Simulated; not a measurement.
# Si: a jump of K

Theory: DFT PBEsol, scalar-relativistic, plane waves, PAW. (420 eV cutoff, 3×3×3 k-mesh, Gaussian smearing of 0.02 eV, no spin polarisation)

Host crystal, relaxed:

```
CELL_PARAMETERS angstrom
0.00000 2.71692 2.71692
2.71692 0.00000 2.71692
2.71692 2.71692 0.00000
ATOMIC_POSITIONS crystal
Si 0.75000 0.75000 0.75000
Si 0.50000 0.50000 0.50000
```

In a supercell of 16 host sites with charge +1, interstitial K hops to an equivalent place, moving 2.35 Å between the relaxed ends. Climbing-image nudged elastic band at fixed cell with images 0 (start) to 4 (end), the path measured over all atoms, converged to 0.05 eV/Å; the order of the saddle wasn't checked, and the small cell leaves errors of about a tenth of an eV.

Supercell rows in host cell vectors: 0 -2 2; 0 0 2; -2 0 2. K was set at (0.000, 0.000, 0.000) of the host cell.

At the relaxed start K has 4 Si at 2.48 Å, 6 Si at 2.79 Å.

Q: How high is the barrier, and where does the atom pass?

A: 1.52 eV at image 2, where K has 6 Si at 2.52 Å, 2 Si at 3.15 Å.

Cost: 1 run of about 2.3 core-minutes, on AMD EPYC 9R45 (Zen 5) (shared hosts).